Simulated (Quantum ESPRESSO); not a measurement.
# EuS (Fm-3m) in Quantum ESPRESSO: a series of runs

Runs on EuS. Level: LDA. Tasks: phonons, Wannier functions.

Everything below comes from runs of Quantum ESPRESSO 7.5. Logs are shortened: lines on timing, memory, paths and dates and some standing lists are left out, and cuts for length are marked.

**Experimental background.**

“Crystal-field mediated electronic transitions of EuS up to 35 GPa”, 2022, pmc:8786971 reports, for a powder of EuS at 300 K: band gap 1.72 eV (optical).

The results are compared with them further down.

**1. The structure**

Symmetry: Fm-3m, No. 225, cubic system. The conventional cell has a = 5.957 Å, b = 5.957 Å, c = 5.957 Å, α = 90.00°, β = 90.00°, γ = 90.00°. Eu (site symmetry m-3m) is surrounded by 6 S at 2.98 Å. S (site symmetry m-3m) has 6 Eu at 2.98 Å as nearest neighbours.

**2. Phonons, LDA, collinear spin, ferromagnetic start**

Input file pw.in:

```
&CONTROL
  calculation = 'scf'
  prefix = 'pwscf'
  outdir = './tmp'
  pseudo_dir = './pseudo'
  tprnfor = .true.
  tstress = .true.
  disk_io = 'low'
/
&SYSTEM
  ibrav = 0
  nat = 2
  ntyp = 2
  ecutwfc = 50
  ecutrho = 300
  nbnd = 21
  occupations = 'smearing'
  smearing = 'gaussian'
  degauss = 0.01999163
  nspin = 2
  starting_magnetization(1) = 0.4118
  starting_magnetization(2) = 0
/
&ELECTRONS
  conv_thr = 4d-10
  electron_maxstep = 120
  mixing_beta = 0.3
/
ATOMIC_SPECIES
Eu   151.9640 Eu.LDA_PW-JTH.UPF
S     32.0600 S.LDA_PW-JTH.UPF
CELL_PARAMETERS angstrom
   0.0000000000    2.9785000000    2.9785000000
   2.9785000000    0.0000000000    2.9785000000
   2.9785000000    2.9785000000    0.0000000000
ATOMIC_POSITIONS crystal
Eu     0.0000000000    0.0000000000    0.0000000000
S      0.5000000000    0.5000000000    0.5000000000
K_POINTS automatic
7 7 7 0 0 0
```

Input file relax.in:

```
&CONTROL
  calculation = 'vc-relax'
  prefix = 'pwscf'
  outdir = './tmp'
  pseudo_dir = './pseudo'
  tprnfor = .true.
  tstress = .true.
  disk_io = 'low'
  nstep = 40
  forc_conv_thr = 0.0001
  etot_conv_thr = 1d-06
/
&SYSTEM
  ibrav = 0
  nat = 2
  ntyp = 2
  ecutwfc = 50
  ecutrho = 300
  nbnd = 21
  occupations = 'smearing'
  smearing = 'gaussian'
  degauss = 0.01999163
  nspin = 2
  starting_magnetization(1) = 0.4118
  starting_magnetization(2) = 0
/
&ELECTRONS
  conv_thr = 4d-10
  electron_maxstep = 120
  mixing_beta = 0.3
/
&IONS
  ion_dynamics = 'bfgs'
/
&CELL
  cell_dynamics = 'bfgs'
  press = 0
  press_conv_thr = 0.2
/
ATOMIC_SPECIES
Eu   151.9640 Eu.LDA_PW-JTH.UPF
S     32.0600 S.LDA_PW-JTH.UPF
CELL_PARAMETERS angstrom
   0.0000000000    2.9785000000    2.9785000000
   2.9785000000    0.0000000000    2.9785000000
   2.9785000000    2.9785000000    0.0000000000
ATOMIC_POSITIONS crystal
Eu     0.0000000000    0.0000000000    0.0000000000
S      0.5000000000    0.5000000000    0.5000000000
K_POINTS automatic
7 7 7 0 0 0
```

Input file scf2.in:

```
&CONTROL
  calculation = 'scf'
  prefix = 'pwscf'
  outdir = './tmp'
  pseudo_dir = './pseudo'
  tprnfor = .true.
  tstress = .true.
  disk_io = 'low'
/
&SYSTEM
  ibrav = 0
  nat = 2
  ntyp = 2
  ecutwfc = 50
  ecutrho = 300
  nbnd = 21
  occupations = 'smearing'
  smearing = 'gaussian'
  degauss = 0.01999163
  nspin = 2
  starting_magnetization(1) = 0.4118
  starting_magnetization(2) = 0
/
&ELECTRONS
  conv_thr = 1d-13
  electron_maxstep = 120
  mixing_beta = 0.3
  startingpot = 'file'
  startingwfc = 'file'
/
ATOMIC_SPECIES
Eu   151.9640 Eu.LDA_PW-JTH.UPF
S     32.0600 S.LDA_PW-JTH.UPF
CELL_PARAMETERS angstrom
   0.0000000000    2.8219779343    2.8219779343
   2.8219779343    0.0000000000    2.8219779343
   2.8219779343    2.8219779343    0.0000000000
ATOMIC_POSITIONS crystal
Eu     0.0000000000    0.0000000000    0.0000000000
S      0.5000000000    0.5000000000    0.5000000000
K_POINTS automatic
7 7 7 0 0 0
```

Input file ph.in:

```
phonons of EuS
&INPUTPH
  prefix = 'pwscf'
  outdir = './tmp'
  tr2_ph = 1d-16
  fildyn = 'dyn'
  niter_ph = 60
  alpha_mix(1) = 0.4
/
0.0000000000 0.0000000000 0.0000000000
```

Input file dynmat.in:

```
&INPUT
  fildyn = 'dyn'
  asr = 'crystal'
  filout = 'dynmat.disp'
  fileig = 'dynmat.eig'
/
```

Potentials or basis: JTH 2.0 LDA.

Launch:

```console
$ OMP_NUM_THREADS=1 pw.x -in pw.in > pw.out
$ OMP_NUM_THREADS=1 pw.x -in relax.in > relax.out
$ OMP_NUM_THREADS=1 pw.x -in scf2.in > scf2.out
$ OMP_NUM_THREADS=1 ph.x -in ph.in > ph.out
$ OMP_NUM_THREADS=1 dynmat.x -in dynmat.in > dynmat.out
```

pw.out:

```text
This program is part of the open-source Quantum ESPRESSO suite
     for quantum simulation of materials; please cite
         "P. Giannozzi et al., J. Phys.:Condens. Matter 21 395502 (2009);
         "P. Giannozzi et al., J. Phys.:Condens. Matter 29 465901 (2017);
         "P. Giannozzi et al., J. Chem. Phys. 152 154105 (2020);
     in publications or presentations arising from this work. More details at

     file Eu.LDA_PW-JTH.UPF: wavefunction(s)  5S 6S 5P 0P 5D 0D 4F 0F renormalized
     file S.LDA_PW-JTH.UPF: wavefunction(s)  3S 0S 3P 0P renormalized
     Message from routine setup:
     using ibrav=0 with symmetry is DISCOURAGED, use correct ibrav instead

     G-vector sticks info
     --------------------
     sticks:   dense  smooth     PW     G-vecs:    dense   smooth      PW
     Sum        1285     859    253                30923    16889    2741

     Using Slab Decomposition

     bravais-lattice index     =            0
     lattice parameter (alat)  =       7.9600  a.u.
     unit-cell volume          =     356.6313 (a.u.)^3
     number of atoms/cell      =            2
     number of atomic types    =            2
     number of electrons       =        23.00
     number of Kohn-Sham states=           21
     kinetic-energy cutoff     =      50.0000  Ry
     charge density cutoff     =     300.0000  Ry
     scf convergence threshold =      4.0E-10
     mixing beta               =       0.3000
     number of iterations used =            8  plain     mixing
     Exchange-correlation= SLA PW NOGX NOGC
                           (   1   4   0   0   0   0   0)

     celldm(1)=   7.959971  celldm(2)=   0.000000  celldm(3)=   0.000000
     celldm(4)=   0.000000  celldm(5)=   0.000000  celldm(6)=   0.000000

     crystal axes: (cart. coord. in units of alat)
               a(1) = (   0.000000   0.707107   0.707107 )
               a(2) = (   0.707107   0.000000   0.707107 )
               a(3) = (   0.707107   0.707107   0.000000 )

     reciprocal axes: (cart. coord. in units 2 pi/alat)
               b(1) = ( -0.707107  0.707107  0.707107 )
               b(2) = (  0.707107 -0.707107  0.707107 )
               b(3) = (  0.707107  0.707107 -0.707107 )

     PseudoPot. # 1 for Eu read from file:
     Eu.LDA_PW-JTH.UPF
     Pseudo is Projector augmented-wave + core cor, Zval = 17.0
     Generated using ATOMPAW code
     Shape of augmentation charge: SINC**2
     Using radial grid of 1109 points,  8 beta functions with:
                l(1) =   0
                l(2) =   0
                l(3) =   1
                l(4) =   1
                l(5) =   2
                l(6) =   2
                l(7) =   3
                l(8) =   3
     Q(r) pseudized with 0 coefficients

     PseudoPot. # 2 for S  read from file:
     S.LDA_PW-JTH.UPF
     Pseudo is Projector augmented-wave + core cor, Zval =  6.0
     Generated using ATOMPAW code
     Shape of augmentation charge: SINC**2
     Using radial grid of  999 points,  4 beta functions with:
                l(1) =   0
                l(2) =   0
                l(3) =   1
                l(4) =   1
     Q(r) pseudized with 0 coefficients

     atomic species   valence    mass     pseudopotential
     Eu               17.00   151.96400     Eu( 1.00)
     S                 6.00    32.06000     S ( 1.00)

     Starting magnetic structure
     atomic species   magnetization
     Eu              0.412
     S               0.000

     48 Sym. Ops., with inversion, found

   Cartesian axes

     site n.     atom                  positions (alat units)
         1        Eu     tau(   1) = (   0.0000000   0.0000000   0.0000000  )
         2        S      tau(   2) = (   0.7071068   0.7071068   0.7071068  )

     number of k points=    20  Gaussian smearing, width (Ry)=  0.0200
                       cart. coord. in units 2pi/alat
        k(    1) = (   0.0000000   0.0000000   0.0000000), wk =   0.0029155
        k(    2) = (   0.1010153   0.1010153  -0.1010153), wk =   0.0233236
        k(    3) = (   0.2020305   0.2020305  -0.2020305), wk =   0.0233236
        k(    4) = (   0.3030458   0.3030458  -0.3030458), wk =   0.0233236
        k(    5) = (   0.2020305  -0.0000000   0.0000000), wk =   0.0174927
        k(    6) = (   0.3030458   0.1010153  -0.1010153), wk =   0.0699708
[... 12 lines left out ...]
        k(   19) = (  -0.1010153  -0.5050763   0.7071068), wk =   0.0699708
        k(   20) = (  -0.0000000  -0.4040610   0.6060915), wk =   0.0699708

     Dense  grid:    30923 G-vectors     FFT dimensions: (  45,  45,  45)

     Smooth grid:    16889 G-vectors     FFT dimensions: (  36,  36,  36)

     Check: negative core charge=   -0.000002
     Generating pointlists ...
     new r_m :   0.2917 (alat units)  2.3218 (a.u.) for type    1
     new r_m :   0.2917 (alat units)  2.3218 (a.u.) for type    2

     Initial potential from superposition of free atoms

     starting charge      22.9960, renormalised to      23.0000

     negative rho (up, down):  2.253E-02 2.360E-02
     Starting wfcs are   40 randomized atomic wfcs

     Self-consistent Calculation

     iteration #  1     ecut=    50.00 Ry     beta= 0.30
     Davidson diagonalization with overlap
     ethr =  1.00E-02,  avg # of iterations =  3.0

     Threshold (ethr) on eigenvalues was too large:
     Diagonalizing with lowered threshold

     Davidson diagonalization with overlap
     ethr =  9.97E-04,  avg # of iterations =  1.6

     negative rho (up, down):  2.374E-02 2.472E-02

     total energy              =    -691.78014131 Ry
     estimated scf accuracy    <       0.22352213 Ry

     total magnetization       =     7.00 Bohr mag/cell
     absolute magnetization    =     7.19 Bohr mag/cell

     iteration #  2     ecut=    50.00 Ry     beta= 0.30
     Davidson diagonalization with overlap
     ethr =  9.72E-04,  avg # of iterations =  2.6

     negative rho (up, down):  2.434E-02 2.529E-02

     total energy              =    -691.86704057 Ry
     estimated scf accuracy    <       0.07602630 Ry
[... 226 lines left out ...]
     total energy              =    -691.91780139 Ry
     estimated scf accuracy    <          4.5E-10 Ry

     total magnetization       =     6.91 Bohr mag/cell
     absolute magnetization    =     7.02 Bohr mag/cell

     iteration # 22     ecut=    50.00 Ry     beta= 0.30
     Davidson diagonalization with overlap
     ethr =  1.97E-12,  avg # of iterations =  1.0

     negative rho (up, down):  2.575E-02 2.660E-02

     Magnetic moment per site  (integrated on atomic sphere of radius R)
     atom   1 (R=0.292)  charge= 14.5870  magn=  6.6719
     atom   2 (R=0.292)  charge=  5.4603  magn= -0.0465

     End of self-consistent calculation

 ------ SPIN UP ------------

          k = 0.0000 0.0000 0.0000 (  2109 PWs)   bands (ev):

   -31.2087  -9.8987  -9.8987  -9.8987  -2.9011   7.7683   7.7683   7.7683
    10.0267  10.1951  10.1951  10.1951  10.5308  10.5308  10.5308  11.1854
    11.4164  11.4164  11.4164  12.2638  12.2638

          k = 0.1010 0.1010-0.1010 (  2118 PWs)   bands (ev):

   -31.2063  -9.9634  -9.9035  -9.9035  -2.7466   7.0619   7.5009   7.5009
    10.0139  10.1537  10.1537  10.1960  10.3036  10.3473  10.3473  11.5196
    11.7967  11.7967  12.2955  13.0142  13.0142

          k = 0.2020 0.2020-0.2020 (  2127 PWs)   bands (ev):

   -31.2008 -10.1023  -9.9142  -9.9142  -2.3902   5.9276   7.0070   7.0070
     9.9992  10.0932  10.0932  10.1971  10.1980  10.1987  10.1987  12.0175
    12.6962  12.6962  13.8494  14.6048  14.6048

          k = 0.3030 0.3030-0.3030 (  2123 PWs)   bands (ev):
[... 65 lines left out ...]
          k = 0.6061-0.0000 0.0000 (  2124 PWs)   bands (ev):

   -31.1926 -10.1252  -9.9871  -9.9871  -2.4896   6.3813   7.4071   7.4071
     9.6015  10.0970  10.1061  10.1279  10.1279  10.1875  10.3696  10.3696
    13.3255  13.4564  14.8980  14.8980  15.1354

          k =-0.0000-0.6061 0.6061 (  2133 PWs)   bands (ev):

   -31.1918 -10.1184 -10.0217  -9.9832  -2.4383   6.5400   6.9404   7.2493
     9.8135  10.0907  10.1020  10.1286  10.1325  10.1743  10.3081  10.5834
    13.9284  14.1486  14.5869  14.6543  14.7609

          k = 0.4041 0.2020 0.0000 (  2128 PWs)   bands (ev):

   -31.1970 -10.1056  -9.9787  -9.9356  -2.3414   5.8449   6.9175   7.1595
     9.9807  10.0790  10.1052  10.1367  10.1522  10.2065  10.2432  11.3391
    12.9840  13.7163  14.0795  14.3756  16.5872

          k =-0.2020-0.4041 0.6061 (  2127 PWs)   bands (ev):

   -31.1938 -10.1418 -10.0065  -9.9536  -2.2303   5.7779   6.7113   6.8541
    10.0220  10.0561  10.0927  10.1247  10.1498  10.1811  10.2060  12.0551
    13.2052  14.0797  14.3762  15.3996  16.5799

          k =-0.1010-0.5051 0.7071 (  2144 PWs)   bands (ev):

   -31.1924 -10.1117 -10.0133  -9.9925  -2.3742   6.3368   6.8496   7.0586
     9.9363  10.0784  10.1081  10.1206  10.1382  10.1786  10.2551  11.0043
    13.5862  13.8858  14.8703  14.8868  15.2577

          k =-0.0000-0.4041 0.6061 (  2145 PWs)   bands (ev):

   -31.1920 -10.0765 -10.0718  -9.9856  -2.3019   6.2468   6.6816   6.8453
    10.0201  10.0570  10.1063  10.1203  10.1480  10.1752  10.2125  11.9000
    12.8752  14.0876  14.4446  14.7862  16.9341

 ------ SPIN DOWN ----------

          k = 0.0000 0.0000 0.0000 (  2109 PWs)   bands (ev):

   -28.3607  -7.7282  -7.7282  -7.7282  -2.8680   7.9707   7.9707   7.9707
    11.6275  12.0977  12.0977  12.0977  13.0114  13.0114  14.1068  14.6932
    14.6932  14.6932  14.8628  14.8628  14.8628

          k = 0.1010 0.1010-0.1010 (  2118 PWs)   bands (ev):

   -28.3574  -7.8301  -7.7339  -7.7339  -2.6861   7.2598   7.6794   7.6794
    11.9930  12.4078  12.4078  12.6008  13.5466  13.5466  14.3167  14.6952
    14.7061  14.7061  14.8650  14.9431  14.9431

          k = 0.2020 0.2020-0.2020 (  2127 PWs)   bands (ev):

   -28.3499  -8.0401  -7.7467  -7.7467  -2.2823   6.1391   7.1610   7.1610
    12.2357  13.2141  13.2141  14.2146  14.3377  14.3377  14.5536  14.6999
    14.7424  14.7424  14.8367  15.6402  15.6402

          k = 0.3030 0.3030-0.3030 (  2123 PWs)   bands (ev):
[... 65 lines left out ...]
          k = 0.6061-0.0000 0.0000 (  2124 PWs)   bands (ev):

   -28.3386  -8.0359  -7.8459  -7.8459  -2.4879   6.6428   7.6051   7.6051
    10.1761  13.8960  14.1135  14.4965  14.4965  14.5142  14.5550  14.6322
    14.7957  14.7957  16.0139  16.0384  16.0384

          k =-0.0000-0.6061 0.6061 (  2133 PWs)   bands (ev):

   -28.3375  -8.0228  -7.9006  -7.8401  -2.4296   6.8053   7.1508   7.4357
    10.6031  14.2454  14.3991  14.4033  14.4293  14.5669  14.6390  14.7116
    14.8762  15.0618  15.5900  15.6909  15.9130

          k = 0.4041 0.2020 0.0000 (  2128 PWs)   bands (ev):

   -28.3447  -8.0376  -7.8353  -7.7755  -2.2578   6.0565   7.0757   7.3678
    11.5405  13.4656  13.9267  14.1493  14.3884  14.5978  14.6340  14.7600
    14.8065  15.0999  15.1465  15.3448  17.2780

          k =-0.2020-0.4041 0.6061 (  2127 PWs)   bands (ev):

   -28.3402  -8.0861  -7.8719  -7.8008  -2.1514   6.0049   6.8887   7.0503
    12.2660  13.4215  14.2254  14.2827  14.4948  14.6143  14.6355  14.8142
    14.8641  15.1705  15.5017  16.3057  17.3679

          k =-0.1010-0.5051 0.7071 (  2144 PWs)   bands (ev):

   -28.3384  -8.0227  -7.8814  -7.8602  -2.3429   6.5814   7.0332   7.2799
    11.1177  13.9004  14.1680  14.4596  14.4678  14.5347  14.6348  14.8095
    14.8164  15.1590  15.8303  16.0116  16.0185

          k =-0.0000-0.4041 0.6061 (  2145 PWs)   bands (ev):

   -28.3379  -7.9841  -7.9604  -7.8485  -2.2548   6.4454   6.9297   7.0433
    12.1135  13.0425  14.3208  14.4066  14.4721  14.5566  14.6378  14.8062
    14.9513  15.0958  15.4167  15.9271  17.6773

     the Fermi energy is    10.5838 ev

!    total energy              =    -691.91780139 Ry
     total all-electron energy =      -691.917801 Ry
     estimated scf accuracy    <          6.5E-12 Ry
     smearing contrib. (-TS)   =      -0.00471901 Ry
     internal energy E=F+TS    =    -691.91308238 Ry

     The total energy is F=E-TS. E is the sum of the following terms:
     one-electron contribution =     -87.87148330 Ry
     hartree contribution      =      52.98536787 Ry
     xc contribution           =     -26.12828585 Ry
     ewald contribution        =    -152.11607848 Ry
     one-center paw contrib.   =    -478.78260262 Ry

     total magnetization       =     6.91 Bohr mag/cell
     absolute magnetization    =     7.02 Bohr mag/cell

     convergence has been achieved in  22 iterations

     negative rho (up, down):  2.575E-02 2.660E-02

     Forces acting on atoms (cartesian axes, Ry/au):

     atom    1 type  1   force =     0.00000000    0.00000000   -0.00000000
     atom    2 type  2   force =     0.00000000    0.00000000   -0.00000000

     Total force =     0.000000     Total SCF correction =     0.000000

     Computing stress (Cartesian axis) and pressure

     negative rho (up, down):  2.575E-02 2.660E-02
          total   stress  (Ry/bohr**3)                   (kbar)     P=      -81.55
  -0.00055440   0.00000000   0.00000000          -81.55        0.00        0.00
   0.00000000  -0.00055440   0.00000000            0.00      -81.55        0.00
   0.00000000   0.00000000  -0.00055440            0.00        0.00      -81.55

=------------------------------------------------------------------------------=
   JOB DONE.
=------------------------------------------------------------------------------=
```

Run time: 19 min. Hardware: 1 thread of Intel Xeon Platinum 8488C (Sapphire Rapids), shared host; peak memory 0.39 GiB.

Results:

```yaml
Free_energy: -9414.2537 eV
Relaxed_volume: 22.47 Å³/atom
Relaxed_cell: a = 3.991 Å, b = 3.991 Å, c = 3.991 Å, α = 60.00°, β = 60.00°, γ = 60.00°
Space_group_after_relaxing_to_0.05_Å: Fm-3m (No. 225)
Pressure_after_relaxing: 0.0 GPa
Band_gap_on_the_k_mesh: none (metal or under the smearing width)
Net_moment: 6.80 μB per cell
Absolute_moment: 6.91 μB per cell
Site_moments: Eu +6.54; S -0.04 μB
Valence_electrons_inside_the_program's_atomic_spheres: Eu 14.59; S 5.46
Highest_phonon_frequency_at_Γ: 245 cm⁻¹
```

The path:
| step | energy change (eV) | largest force (eV/Å) | pressure (GPa) | volume (Å³) |
| --- | --- | --- | --- | --- |
| 1 | 0.0000 | 0.0000 | -8.16 | 52.85 |
| 2 | -0.1005 | 0.0000 | -6.64 | 50.68 |
| 3 | -0.2025 | 0.0000 | -3.58 | 47.54 |
| 4 | -0.2311 | 0.0000 | 1.03 | 44.33 |
| 5 | -0.2330 | 0.0000 | -0.10 | 45.01 |
| 6 | -0.2330 | 0.0000 | 0.00 | 44.95 |
| 7 | -0.2330 | 0.0000 | 0.00 | 44.95 |

Final structure:
```
Eu S
1.0
     0.00000    2.82198    2.82198
     2.82198    0.00000    2.82198
     2.82198    2.82198    0.00000
Eu S
1 1
Cartesian
  0.0000 0.0000 0.0000
  2.8220 2.8220 2.8220
```

Levels at points of the mesh, in eV from the Fermi level:
Spin up:
```tsv
k point	band 12	band 13	band 14	band 15	band 16	band 17	band 18	band 19
(0.00, 0.00, 0.00)	-0.37	0.14	0.14	0.14	0.77	0.77	0.77	1.70
```
Spin down:
```
           k point  band 5  band 6  band 7  band 8  band 9  band 10  band 11  band 12
(0.00, 0.00, 0.00)  -13.79   -2.54   -2.54   -2.54    1.45     1.45     1.45     2.14
```

Phonon frequencies in cm⁻¹ (negative: imaginary):
```
              q point           frequencies
(0.000, 0.000, 0.000)  -4 -4 -4 245 245 245
```

Optical modes at Γ, degenerate ones joined:
```csv
cm⁻¹,components,symmetry,active in
245,3,T1u,IR
```

Caveat: the mesh is thin for the phonons of a metal; spin-orbit coupling is left out, which moves the levels of the heavy elements; a cell with one magnetic atom can't hold antiferromagnetic order, which such compounds often take; without U or exact exchange the f levels are misplaced, which can close gaps and shift moments and volumes. The state reached can hang on the start; a lower one may exist.

[end of part 1 of 2]
